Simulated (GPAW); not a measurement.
The system is Ru.

```
CELL_PARAMETERS angstrom
2.70580 0.00000 0.00000
-1.35290 2.34329 0.00000
0.00000 0.00000 4.28190
ATOMIC_POSITIONS crystal
Ru 0.66667 0.33333 0.75000
Ru 0.33333 0.66667 0.25000
```

```yaml
Program: GPAW 26.7.0
Task: relaxation of cell and atoms
Functional: PBEsol
Potentials_or_basis: PAW data sets generated in the run's folder for this functional
Cutoff: 600 eV
Basis: pw
k_mesh: 8 × 8 × 5
Occupations: fermi-dirac, width 0.05 eV
Spin: no spin polarisation
```

At the start: pressure -7.5 GPa; volume 13.57 Å³/atom.

Task: How do energy, volume and symmetry change on relaxing?

Result: Over 3 steps the energy falls by 6.7 meV/atom and the volume is 13.26 Å³/atom (-2.3 %); space group P6_3/mmc (No. 194, to 0.05 Å).

The path:
| step | energy change (eV) | largest force (eV/Å) | pressure (GPa) | volume (Å³) |
| --- | --- | --- | --- | --- |
| 1 | 0.0000 | 0.0000 | -7.46 | 27.15 |
| 2 | -0.0115 | 0.0000 | -3.13 | 26.78 |
| 3 | -0.0135 | 0.0000 | 0.11 | 26.53 |

Final structure:
```
CELL_PARAMETERS angstrom
2.68617 0.00000 0.00000
-1.34308 2.32629 0.00000
0.00000 0.00000 4.24552
ATOMIC_POSITIONS crystal
Ru 0.66667 0.33333 0.75000
Ru 0.33333 0.66667 0.25000
```

Caveat: the real-space grid changes only in steps as the cell moves.

The PBEsol cell relaxation behind this (2 atoms in its input) needed 50 s (wall time) on one thread of Arm Neoverse V1. The host was shared with other jobs.
